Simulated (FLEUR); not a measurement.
# HoCd (Pm-3m) in FLEUR: single point with PBE

Aim: the single point of HoCd with PBE.

Everything below comes from runs of FLEUR MaX-R8.1 (later development tree). Logs are shortened: lines on timing, memory, paths and dates and some standing lists are left out, and cuts for length are marked.

## Step 1: Starting point

It takes space group Pm-3m (No. 221, cubic). Conventional cell: a = 3.705 Å, b = 3.705 Å, c = 3.705 Å, α = 90.00°, β = 90.00°, γ = 90.00°. Around Ho (site symmetry m-3m) lie 8 Cd at 3.21 Å. Cd (site symmetry m-3m) has 8 Ho at 3.21 Å as nearest neighbours.

The cell comes from a database or a generator and needn't be the stable form of this composition.

## Step 2: Single point, PBE, collinear spin, ferromagnetic start

File inp.xml:

```xml
<?xml version="1.0" encoding="UTF-8" standalone="no"?>
<fleurInput fleurInputVersion="0.39">
   <comment>
      HoCd                                                                                                
   </comment>
   <calculationSetup>
      <cutoffs Kmax="4.1" Gmax="12.7" GmaxXC="12.7" numbands="0"/>
      <scfLoop itmax="60" minDistance="0.00001" maxIterBroyd="15" imix="Anderson" alpha="0.05" precondParam="0.0" spinf="2.0" sdNocoIR="T"/>
      <coreElectrons ctail="T" frcor="F" kcrel="0" coretail_lmax="0"/>
      <xcFunctional name="pbe" relativisticCorrections="F"/>
      <magnetism jspins="2"/>
      <soc l_soc="F" theta="0.0" phi="0.0" spav="F"/>
      <expertModes spex="0" secvar="F"/>
      <geometryOptimization l_f="T" forcealpha="1.0" forcemix="BFGS" epsdisp="0.0005" epsforce="0.0002"/>
      <ldaU l_linMix="F" mixParam="0.05" spinf="1.0"/>
   </calculationSetup>
   <cell>
      <bzIntegration valenceElectrons="41.0" mode="hist" fermiSmearingEnergy="0.00183747">
         <kPointListSelection listName="default-1"/>
         <!-- k-points included here -->
         <xi:include xmlns:xi="http://www.w3.org/2001/XInclude" href="kpts.xml"> </xi:include>
      </bzIntegration>
      <!-- symmetry operations included here -->
      <xi:include xmlns:xi="http://www.w3.org/2001/XInclude" href="sym.xml"> </xi:include>
      <bulkLattice scale="1.0">
         <bravaisMatrix>
            <row-1>    7.0012927118068982     0.0000000000000000     0.0000000000000000</row-1>
            <row-2>    0.0000000000000000     7.0012927118068982     0.0000000000000000</row-2>
            <row-3>    0.0000000000000000     0.0000000000000000     7.0012927118068982</row-3>
         </bravaisMatrix>
      </bulkLattice>
   </cell>
   <atomSpecies>
      <species name="Holmium (H5.501" element="Ho" atomicNumber="67">
         <mtSphere radius="2.66" gridPoints="879" logIncrement="0.015"/>
         <atomicCutoffs lmax="10" lnonsphr="10"/>
         <electronConfig flipSpins="F">
            <coreConfig>(1s1/2) (2s1/2) (2p1/2) (2p3/2) (3s1/2) (3p1/2) (3p3/2) (4s1/2) (3d3/2) (3d5/2) (4p1/2) (4p3/2) (4d3/2) (4d5/2)</coreConfig>
            <valenceConfig>(5s1/2) (5p1/2) (5p3/2) (6s1/2) (4f5/2) (4f7/2)</valenceConfig>
            <stateOccupation state="(4f5/2)" spinUp="3.0" spinDown="1.7142857142857"/>
            <stateOccupation state="(4f7/2)" spinUp="4.0" spinDown="2.2857142857143"/>
         </electronConfig>
         <energyParameters s="6" p="5" d="5" f="4"/>
         <lo type="SCLO" l="0" n="5" eDeriv="0"/>
         <lo type="HELO" l="1" n="6" eDeriv="0"/>
         <lo type="HELO" l="1" n="6" eDeriv="1"/>
         <lo type="SCLO" l="2" n="5" eDeriv="2"/>
         <lo type="SCLO" l="3" n="4" eDeriv="2"/>
      </species>
      <species name="Cadmium (Cd)" element="Cd" atomicNumber="48">
         <mtSphere radius="2.66" gridPoints="879" logIncrement="0.015"/>
         <atomicCutoffs lmax="10" lnonsphr="10"/>
         <electronConfig flipSpins="F">
            <coreConfig>(1s1/2) (2s1/2) (2p1/2) (2p3/2) (3s1/2) (3p1/2) (3p3/2) (3d3/2) (3d5/2)</coreConfig>
            <valenceConfig>(4s1/2) (4p1/2) (4p3/2) (5s1/2) (4d3/2) (4d5/2)</valenceConfig>
         </electronConfig>
         <energyParameters s="5" p="5" d="4" f="4"/>
         <lo type="SCLO" l="0" n="4" eDeriv="0"/>
         <lo type="SCLO" l="1" n="4" eDeriv="0"/>
         <lo type="SCLO" l="1" n="4" eDeriv="1"/>
         <lo type="SCLO" l="2" n="4" eDeriv="2"/>
         <lo type="SCLO" l="3" n="4" eDeriv="2"/>
      </species>
   </atomSpecies>
   <atomGroups>
      <atomGroup species="Holmium (H5.501">
         <relPos label="                   1">1.000/2.000 1.000/2.000 1.000/2.000</relPos>
         <force calculate="T" relaxXYZ="TTT"/>
      </atomGroup>
      <atomGroup species="Cadmium (Cd)">
         <relPos label="                   2">.0000000000 .0000000000 .0000000000</relPos>
         <force calculate="T" relaxXYZ="TTT"/>
      </atomGroup>
   </atomGroups>
   <output dos="F" band="F" slice="F">
      <checks vchk="F" cdinf="F"/>
      <bandDOS minEnergy="-.5*Htr" maxEnergy="0.5*Htr" sigma="0.015" storeEVData="T"/>
      <vacuumDOS vacdos="F" integ="F" star="F" nstars="0" locx1="0.0" locy1="0.0" locx2="0.0" locy2="0.0" nstm="0" tworkf="0.0"/>
      <unfoldingBand unfoldBand="F" supercellX="1" supercellY="1" supercellZ="1"/>
      <plotting iplot="0" polar="F">
         <plot TwoD="T" vec1="  1.0  0.0  0.0" vec2="  0.0  1.0  0.0" vec3="  0.0  0.0  1.0" zero="  0.0  0.0  0.0" file="plot"/>
      </plotting>
      <chargeDensitySlicing numkpt="0" minEigenval="0.0" maxEigenval="0.0" nnne="0" pallst="F"/>
      <specialOutput eonly="F"/>
      <moessbauerParams electricFieldGradient="T" isomerShift="T" coreHyperfine="T" valenceHyperfine="T"/>
      <magneticCircularDichroism mcd="F" energyLo="-10.0" energyUp="0.0"/>
   </output>
  <!-- We include the file relax.xml here to enable relaxations (see documentation) -->
  <xi:include xmlns:xi="http://www.w3.org/2001/XInclude" href="relax.xml"> <xi:fallback/> </xi:include>
</fleurInput>
```

File crystal.txt:

```
HoCd
&input cartesian=F /
3.7049245500  0.0000000000  0.0000000000
0.0000000000  3.7049245500  0.0000000000
0.0000000000  0.0000000000  3.7049245500
1.8897261246
1.0 1.0 1.0

2
67 0.5000000000  0.5000000000  0.5000000000 : 5.501
48 0.0000000000  0.0000000000  0.0000000000

&kpt div1=7 div2=7 div3=7 gamma=T /
```

Potentials or basis: all-electron, FLAPW.

Started as:

```
$ inpgen -f crystal.txt -profile fastHighL
$ # inp.xml edited to the form shown
$ fleur_MPI
```

Output:

```text
Welcome to FLEUR        (www.flapw.de)
      MaX-Release 8.1          (www.max-centre.eu)

 ========== k-point set info ==========
 Selected k-point list: default-1
 k-point list type: mesh
 7 x 7 x 7
 Number of k points: 20

 ------------Calculation Setup---------------------------
 Number of MPI-tasks      :            1
 Number of PE/node        :            1
 Number of OMP-threads    :            1
 Most efficient MPI parallelization for:
           1           2           4           5          10          20
 Additional eigenvalue parallelization possible
 Number of basis functions:          483
 Approximate size of matrices (H+S) per k-point:         0.003 GB
 --------------------------------------------------------
 Iteration:     1   Distance:      94.40258075 me/bohr^3
 Iteration:     2   Distance:      23.38347235 me/bohr^3
 Iteration:     3   Distance:      12.83802927 me/bohr^3
 Iteration:     4   Distance:      13.00158438 me/bohr^3
 Iteration:     5   Distance:      16.28216489 me/bohr^3
 Iteration:     6   Distance:       8.54829984 me/bohr^3
 Iteration:     7   Distance:      16.72814963 me/bohr^3
 Iteration:     8   Distance:       1.97567884 me/bohr^3
 Iteration:     9   Distance:       5.05396774 me/bohr^3
 Iteration:    10   Distance:       4.75406115 me/bohr^3
[... 13 lines left out ...]
 Iteration:    24   Distance:       0.00185149 me/bohr^3
 Iteration:    25   Distance:       0.00037762 me/bohr^3
 Iteration:    26   Distance:       0.00028689 me/bohr^3
 Iteration:    27   Distance:       0.00010300 me/bohr^3
 Iteration:    28   Distance:       0.00005866 me/bohr^3
 Iteration:    29   Distance:       0.00003585 me/bohr^3
 Iteration:    30   Distance:       0.00004017 me/bohr^3
 Iteration:    31   Distance:       0.00002253 me/bohr^3
 Iteration:    32   Distance:       0.00001929 me/bohr^3
 Iteration:    33   Distance:       0.00000248 me/bohr^3

 ********************************************************************
 Run finished successfully
 Stop message:
   Structural relaxation: Done
 ********************************************************************
```

Run time: 2.8 min. Hardware: 1 thread of AMD EPYC 9R45 (Zen 5), shared host; peak memory 0.09 GiB.

What came out:

```
Free energy                                           : -495916.6122 eV
Band gap on the k mesh                                : none (metal or under the smearing width)
Net moment                                            : 3.50 μB per cell
Site moments                                          : Ho +3.50; Cd -0.01 μB
Valence electrons inside the program's atomic spheres : Ho 18.94; Cd 18.90 (radii Ho 2.66, Cd 2.66 bohr)
```

Core levels (eV from the Fermi level):
```csv
atom,levels
1 Ho,"1s1/2 -55435.6, 2s1/2 -9266.2, 2p1/2 -8818.4, 2p3/2 -7961.4, 3s1/2 -2069.5, 3p1/2 -1873.7, 3p3/2 -1694.9, 4s1/2 -409.2, 3d3/2 -1359.5, 3d5/2 -1320.4, 4p1/2 -331.5, 4p3/2 -291.3, 4d3/2 -163.4, 4d5/2 -156.1"
2 Cd,"1s1/2 -26506.9, 2s1/2 -3931.7, 2p1/2 -3659.9, 2p3/2 -3467.4, 3s1/2 -730.4, 3p1/2 -621.5, 3p3/2 -587.1, 3d3/2 -394.5, 3d5/2 -387.5"
```

Caveat: the magnetic or orbital state may not be the lowest; spin-orbit coupling is left out, which moves the levels of the heavy elements; without U or exact exchange the f levels are misplaced, which can close gaps and shift moments and volumes. The state reached can hang on the start; a lower one may exist.
